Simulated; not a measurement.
# Mechanical response of TiPbO$_{3}$ (Pm-3m)

```yaml
crystal:
  lattice:
    - [3.93504, 0.00000, 0.00000]
    - [0.00000, 3.93504, 0.00000]
    - [0.00000, 0.00000, 3.93504]
  atoms:
    - { symbol: Ti, position: [0.50000, 0.50000, 0.50000] }
    - { symbol: Pb, position: [0.00000, 0.00000, 0.00000] }
    - { symbol: O, position: [0.00000, 0.50000, 0.50000] }
    - { symbol: O, position: [0.50000, 0.00000, 0.50000] }
    - { symbol: O, position: [0.50000, 0.50000, 0.00000] }
```

The conventional cell has a = 3.935 Å, b = 3.935 Å, c = 3.935 Å, α = 90.00°, β = 90.00°, γ = 90.00°. Ti (atom 1) is surrounded by 6 O at 1.97 Å. Pb (atom 2) is surrounded by 12 O at 2.78 Å. O (atom 3) is surrounded by 2 Ti at 1.97 Å.

Computed, not measured; unless marked otherwise by r²SCAN, all-electron LAPW, scalar-relativistic. k mesh 6×6×6, strains of ±0.008, fixed occupations, basis error target 1 meV/atom. The cell was relaxed by PAW under this functional.

The cell is cubic and carries a residual pressure of -0.06 GPa at this level. Each strain component that symmetry leaves independent is applied at ±0.008, the ions relax wherever a strain frees them, and the stress (tension positive, GPa) is read. Shears are engineering strains, γ = 2ε.

| strain | size | σxx | σyy | σzz | σyz | σxz | σxy |
| --- | --- | --- | --- | --- | --- | --- | --- |
| xx | -0.008 | -2.6024 | -0.9884 | -0.9884 | 0.0000 | 0.0000 | 0.0000 |
| xx | +0.008 | 2.5109 | 1.0751 | 1.0751 | 0.0000 | 0.0000 | 0.0000 |
| yz | -0.008 | 0.0608 | 0.0575 | 0.0575 | -0.8718 | 0.0000 | 0.0000 |
| yz | +0.008 | 0.0608 | 0.0575 | 0.0575 | 0.8718 | 0.0000 | 0.0000 |

A central difference gives one constant, for example C11 ≈ (2.5109 − (-2.6024))/(0.016) = 319.6 GPa; the program then imposes the crystal's symmetry on the whole matrix.

Q: What are the independent elastic constants?

A: C11 = 319.6, C12 = 129.0, C44 = 109.0 GPa.

Q: Do they meet the Born conditions?

A: C11 − C12 = 190.6, C11 + 2C12 = 577.5 and C44 = 109.0 GPa must all be positive, so the crystal is elastically stable; that says nothing yet of its phonons.

Q: What moduli does a random aggregate of grains have?

A: B = (C11 + 2C12)/3 = 192.5 GPa. G_V = (C11 − C12 + 3C44)/5 = 103.5 and G_R = 5(C11 − C12)C44/(4C44 + 3(C11 − C12)) = 103.1, so G_H = 103.3 GPa. Then E = 9BG/(3B + G) = 262.8 GPa, ν = (3B − 2G)/(6B + 2G) = 0.272 and B/G = 1.86, on the ductile side of Pugh's 1.75 (a rule of thumb, made for metals; it doesn't predict ductility here).

Q: With the density of 8.259 g/cm³, how fast does sound travel, and what Debye temperature follows?

A: 

```json
{"direction": "[100]", "slow (m/s)": "3632", "middle (m/s)": "3632", "fast (m/s)": "6220"}
{"direction": "[110]", "slow (m/s)": "3397", "middle (m/s)": "3632", "fast (m/s)": "6352"}
{"direction": "[111]", "slow (m/s)": "3477", "middle (m/s)": "3477", "fast (m/s)": "6395"}
```

The mean of v⁻³ over directions and branches gives v_m = 3935 m/s and θ_D = (ħ/k_B) v_m (6π²n)^(1/3) = 509 K, n being atoms per volume. Young's modulus spans 245 to 275 GPa over directions, and the universal anisotropy index is 0.02.

Q: How far do the constants move if PAW replaces LAPW in the same cell?

A: 

```json
{"constant": "C11", "LAPW (GPa)": "319.6", "PAW (GPa)": "320.4", "difference": "0.8"}
{"constant": "C12", "LAPW (GPa)": "129.0", "PAW (GPa)": "129.2", "difference": "0.2"}
{"constant": "C44", "LAPW (GPa)": "109.0", "PAW (GPa)": "108.6", "difference": "-0.4"}
```

Known limits: no spin-orbit coupling on heavy atoms; cubic perovskites of this kind tilt or polarise below some temperature, which these cells can't show; the frozen-core PAW files of the compared runs were fitted under PBE, their cores solved anew for this functional.

Of two timed runs behind this (r2SCAN elastic-constant; inputs of 5 atoms), the shorter took 34 s of wall time and the longer 5 min, on 2 threads of Arm Neoverse V1. Launch command: `dft run input.yaml --threads 2 --pin off --max-ram 6144MiB --backend cpu --events-out ev --progress --plain --runs-dir out`. The hosts were shared, and the program was a development build.
